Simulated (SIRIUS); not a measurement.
# NbC (Niobocarbide) (Fm-3m) in SIRIUS: equation of state, part 2 of 2

SIRIUS 7.10.0. The steps go on from the part before.

## (4) Single point, PBE, 10.93 Å³/atom (volume scaled by 0.98)

sirius.json reads:

```json
{
  "control": {
    "processing_unit": "cpu",
    "verbosity": 2,
    "num_bands_to_print": 16,
    "print_forces": true,
    "print_stress": true
  },
  "parameters": {
    "electronic_structure_method": "pseudopotential",
    "xc_functionals": ["XC_GGA_X_PBE", "XC_GGA_C_PBE"],
    "gk_cutoff": 9.1,
    "pw_cutoff": 18.2,
    "ngridk": [10, 10, 10],
    "shiftk": [0, 0, 0],
    "smearing": "fermi_dirac",
    "smearing_width": 0.0018374661,
    "num_bands": 16,
    "num_mag_dims": 0,
    "num_dft_iter": 100,
    "energy_tol": 1e-08,
    "density_tol": 1e-06
  },
  "iterative_solver": {
    "type": "davidson",
    "min_tolerance": 1e-10
  },
  "mixer": {
    "type": "anderson",
    "beta": 0.7,
    "max_history": 8
  },
  "settings": {
    "tol_ne": 1e-10
  },
  "unit_cell": {
    "lattice_vectors": [
      [0.0, 0.707106781187, 0.707106781187],
      [0.707106781187, 0.0, 0.707106781187],
      [0.707106781187, 0.707106781187, 0.0]
    ],
    "lattice_vectors_scale": 5.9317016678,
    "atom_coordinate_units": "lattice",
    "atom_types": ["Nb", "C"],
    "atom_files": {
      "C": "C.json",
      "Nb": "Nb.json"
    },
    "atoms": {
      "Nb": [
        [0.0, 0.0, 0.0]
      ],
      "C": [
        [0.5, 0.5, 0.5]
      ]
    }
  }
}
```

On the command line:

```console
$ upf_to_json C.upf
$ upf_to_json Nb.upf
$ OMP_NUM_THREADS=1 sirius.scf --input=sirius.json --output=out.json --task=0
```

Results (log left out):

| Quantity | Value |
| --- | --- |
| Free energy | -1859.8824 eV |
| Pressure | 10.1 GPa |
| Band gap on the k mesh | none (metal or under the smearing width) |

## (5) Single point, PBE, 11.38 Å³/atom (volume scaled by 1.02)

sirius.json: that of step 4 with these lines changed.

```diff
@@ -41,3 +41,3 @@
     ],
-    "lattice_vectors_scale": 5.9317016678,
+    "lattice_vectors_scale": 6.0113313261,
     "atom_coordinate_units": "lattice",
```

Potentials or basis: PseudoDojo 0.4.1 PBE standard (scalar relativistic).

On the command line:

```console
$ upf_to_json C.upf
$ upf_to_json Nb.upf
$ OMP_NUM_THREADS=1 sirius.scf --input=sirius.json --output=out.json --task=0
```

Output:

```text
[info] SIRIUS version : 7.10.0
[info] number of MPI ranks           : 1
[info] MPI grid                      : 1 1
[info] maximum number of OMP threads : 1
[fft] FFT context for density and potential
[fft] =====================================
[fft]   comm size                             : 1
[fft]   plane wave cutoff                     : 18.2
[fft]   grid size                             : 40 40 40   total : 64000
[fft]   grid limits                           : -19 20   -19 20   -19 20
[fft]   number of G-vectors within the cutoff : 7797
[fft]   local number of G-vectors             : 7797
[fft]   number of G-shells                    : 451
[fft] FFT context for coarse grid
[fft] =====================================
[fft]   comm size                             : 1
[fft]   plane wave cutoff                     : 18.2
[fft]   grid size                             : 40 40 40   total : 64000
[fft]   grid limits                           : -19 20   -19 20   -19 20
[fft]   number of G-vectors within the cutoff : 7797
[fft]   local number of G-vectors             : 7797
[fft]   number of G-shells                    : 451
[unit cell] lattice vectors
[unit cell]   a1 :       0.0000000000      4.2506531446      4.2506531446
[unit cell]   a2 :       4.2506531446      0.0000000000      4.2506531446
[unit cell]   a3 :       4.2506531446      4.2506531446      0.0000000000
[unit cell] reciprocal lattice vectors
[unit cell]   b1 :      -0.7390846881      0.7390846881      0.7390846881
[... 477 lines left out ...]
[ground_state] === stress_har ===
[ground_state] -4770.895424   -0.000000    0.000000
[ground_state]    -0.000000-4770.895424    0.000000
[ground_state]     0.000000    0.000000-4770.895424
[ground_state] === stress_ewald ===
[ground_state] 36106.658741    0.000000    0.000000
[ground_state]     0.00000036106.658741   -0.000000
[ground_state]     0.000000   -0.00000036106.658741
[ground_state] === stress_vloc ===
[ground_state] 10110.101018    0.000000    0.000000
[ground_state]     0.00000010110.101018   -0.000000
[ground_state]     0.000000   -0.00000010110.101018
[ground_state] === stress_xc ===
[ground_state] -5449.016115   -0.000000   -0.000000
[ground_state]    -0.000000-5449.016115    0.000000
[ground_state]    -0.000000    0.000000-5449.016115
[ground_state] === stress_core ===
[ground_state] 12835.094097    0.000000    0.000000
[ground_state]     0.00000012835.094097   -0.000000
[ground_state]     0.000000   -0.00000012835.094097
[ground_state] === stress_nonloc ===
[ground_state] -20619.223208   -0.000000    0.000000
[ground_state]    -0.000000-20619.223208    0.000000
[ground_state]     0.000000    0.000000-20619.223208
[ground_state] === stress_us_nl ===
[ground_state] -20619.223208   -0.000000    0.000000
[ground_state]    -0.000000-20619.223208    0.000000
[ground_state]     0.000000    0.000000-20619.223208
[ground_state] === stress_total ===
[ground_state]    25.634617   -0.000000   -0.000000
[ground_state]    -0.000000   25.634617    0.000000
[ground_state]    -0.000000    0.000000   25.634617
[ground_state] ==== total Forces in Ha/bohr =====
[ground_state] atom:    0, force:       0.0000000      0.0000000      0.0000000
[ground_state] atom:    1, force:       0.0000000      0.0000000      0.0000000
[ground_state] ==== ultrasoft contribution from Qij =====
[ground_state] atom:    0, force:       0.0000000      0.0000000      0.0000000
[ground_state] atom:    1, force:       0.0000000      0.0000000      0.0000000
[ground_state] ==== non-local contribution from Beta-projector =====
[ground_state] atom:    0, force:       0.0000000      0.0000000      0.0000000
[ground_state] atom:    1, force:       0.0000000      0.0000000      0.0000000
[ground_state] ==== contribution from local potential =====
[ground_state] atom:    0, force:       0.0000000      0.0000000      0.0000000
[ground_state] atom:    1, force:       0.0000000      0.0000000      0.0000000
[ground_state] ==== contribution from core density =====
[ground_state] atom:    0, force:       0.0000000      0.0000000      0.0000000
[ground_state] atom:    1, force:       0.0000000      0.0000000      0.0000000
[ground_state] ==== Ewald forces from ions =====
[ground_state] atom:    0, force:       0.0000000      0.0000000      0.0000000
[ground_state] atom:    1, force:       0.0000000      0.0000000      0.0000000
[~DFT_ground_state] local op. applied: 33106
[~DFT_ground_state] evp. work count: 8089.68
[~DFT_ground_state] number of iterative solver steps: 1976
```

What came out:

| Item | Value |
| --- | --- |
| Free energy | -1859.9025 eV |
| Pressure | -2.6 GPa |
| Band gap on the k mesh | none (metal or under the smearing width) |

## (6) Single point, PBE, 11.60 Å³/atom (volume scaled by 1.04)

sirius.json: that of step 5 with these lines changed.

```diff
@@ -41,3 +41,3 @@
     ],
-    "lattice_vectors_scale": 6.0113313261,
+    "lattice_vectors_scale": 6.050367039,
     "atom_coordinate_units": "lattice",
```

Potentials or basis: PseudoDojo 0.4.1 PBE standard (scalar relativistic).

On the command line:

```console
$ upf_to_json C.upf
$ upf_to_json Nb.upf
$ OMP_NUM_THREADS=1 sirius.scf --input=sirius.json --output=out.json --task=0
```

The run converged. Its results:

```
Free energy            : -1859.8879 eV
Pressure               : -8.0 GPa
Band gap on the k mesh : none (metal or under the smearing width)
```

## (7) Single point, PBE, 11.83 Å³/atom (volume scaled by 1.06)

sirius.json: that of step 6 with these lines changed.

```diff
@@ -41,3 +41,3 @@
     ],
-    "lattice_vectors_scale": 6.050367039,
+    "lattice_vectors_scale": 6.0889054476,
     "atom_coordinate_units": "lattice",
```

On the command line:

```console
$ upf_to_json C.upf
$ upf_to_json Nb.upf
$ OMP_NUM_THREADS=1 sirius.scf --input=sirius.json --output=out.json --task=0
```

Results (log left out):

```yaml
Free_energy: -1859.8591 eV
Pressure: -12.8 GPa
Band_gap_on_the_k_mesh: none (metal or under the smearing width)
```

## (8) Equation of state, PBE

No new run: the results of the series are fitted here.

Results:

```yaml
Equilibrium_volume: 11.29 Å³/atom
Bulk_modulus: 300 GPa
Pressure_derivative_of_the_bulk_modulus: 4.2
```

Energy against volume, from the lowest point:
| volume (Å³/atom) | energy (meV/atom) |
| --- | --- |
| 10.488 | 59.16 |
| 10.711 | 29.20 |
| 10.934 | 10.04 |
| 11.158 | 0.63 |
| 11.381 | 0.00 |
| 11.604 | 7.29 |
| 11.827 | 21.71 |

PBE usually gives volumes a little too large and moduli too small. Zero-point motion and thermal expansion aren't in these numbers.
